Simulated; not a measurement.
**HgBr under strain**

The calculation used an electronic-structure code, DFT PBEsol, scalar-relativistic, plane waves, PAW. Run with 420 eV cutoff, 6×6×4 k-mesh, Gaussian smearing of 0.02 eV, no spin polarisation.

Starting point, cell and atoms relaxed:

```yaml
crystal:
  lattice:
    - [4.60905, 0.00000, 0.00000]
    - [0.00000, 4.60905, 0.00000]
    - [0.00000, 0.00000, 11.17778]
  atoms:
    - { symbol: Hg, position: [0.00000, 0.00000, 0.11540] }
    - { symbol: Hg, position: [0.50000, 0.50000, 0.38460] }
    - { symbol: Hg, position: [0.50000, 0.50000, 0.61540] }
    - { symbol: Hg, position: [0.00000, 0.00000, 0.88460] }
    - { symbol: Br, position: [0.00000, 0.00000, 0.34493] }
    - { symbol: Br, position: [0.50000, 0.50000, 0.15507] }
    - { symbol: Br, position: [0.50000, 0.50000, 0.84493] }
    - { symbol: Br, position: [0.00000, 0.00000, 0.65507] }
```

Deformation: biaxial strain in the a-b plane, with the length and tilt of c and the atoms relaxed, all within the symmetry that the strain leaves. Energies are extrapolated to zero smearing. Gaps are Kohn–Sham gaps over the whole zone.

Spin-orbit coupling is left out, which matters for the bands and energies of heavy elements.

```tsv
strain (%)	ΔE (meV/atom)	a (Å)	b (Å)	c (Å)	gap (eV)
-3.0	5.6	4.471	4.471	11.320	1.50
-2.0	2.5	4.517	4.517	11.267	1.61
-1.0	0.6	4.563	4.563	11.219	1.71
+0.0	0.0	4.609	4.609	11.178	1.81
+1.0	0.5	4.655	4.655	11.140	1.92
+2.0	1.9	4.701	4.701	11.108	2.01
+3.0	4.2	4.747	4.747	11.081	2.10
```

Task: What stiffness (1/V) d²E/dε² at zero strain does a cubic fit over all points give?

Result: A cubic fit gives (1/V) d²E/dε² = 59 GPa at zero strain (twice the biaxial modulus).

Task: How does the free axis c answer a small strain?

Result: Between the innermost points its strain is -0.35 times the applied one.

Task: How fast does the gap move with strain on either side?

Result: 100 meV per percent on the compressed side and 102 meV per percent on the stretched side.

Time and hardware: 14 of the runs behind this (inputs of 8 atoms) took 20 s to 2.3 min of wall time each (median 57 s), on one thread of Arm Neoverse V1 or Intel Xeon 6975P-C (Granite Rapids). Among them: PBEsol single point, 20 s; PBEsol cell relaxation (6 runs), 58 to 92 s each. Launch command: `dft run input.yaml --threads 1 --pin off --max-ram 2560MiB --backend cpu --events-out ev --progress --plain --runs-dir out`. Each time covers all that its run computed. The hosts were shared with other jobs. The program was a development build.
